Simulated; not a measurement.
## In: equation of state with LDA

Crystal: In.

```
In
1.0
    -1.62547    1.62547    2.47370
     1.62547   -1.62547    2.47370
     1.62547    1.62547   -2.47370
In
1
Direct
  0.00000 0.00000 0.00000
```

```json
{"Program": "unnamed code", "Task": "equation of state", "Functional": "LDA", "Potentials or basis": "built-in PAW", "Cutoff": "420 eV", "Density cutoff": "1680 eV", "k mesh": "11 × 11 × 11", "Occupations": "fermi-dirac, width 0.05 eV", "Spin": "no spin polarisation"}
```

The equilibrium volume is 24.61 Å³/atom (rough: see the caveat). The bulk modulus at fixed shape and positions is 49 GPa (rough).

Energy against volume, from the lowest point:
| volume (Å³/atom) | energy (meV/atom) |
| --- | --- |
| 24.575 | 0.00 |
| 25.098 | 1.39 |
| 25.621 | 5.80 |
| 26.144 | 12.86 |
| 26.666 | 22.24 |
| 27.189 | 33.66 |
| 27.712 | 46.87 |

All runs of the series together: 7.2 s on 2 threads of Arm Neoverse V2, with other jobs on the host.

Caveat: the minimum lies near or beyond the end of the volumes run; the cell was scaled at fixed shape and fractional positions, which overstates the stiffness of a crystal with free parameters, most of all of layers and chains.
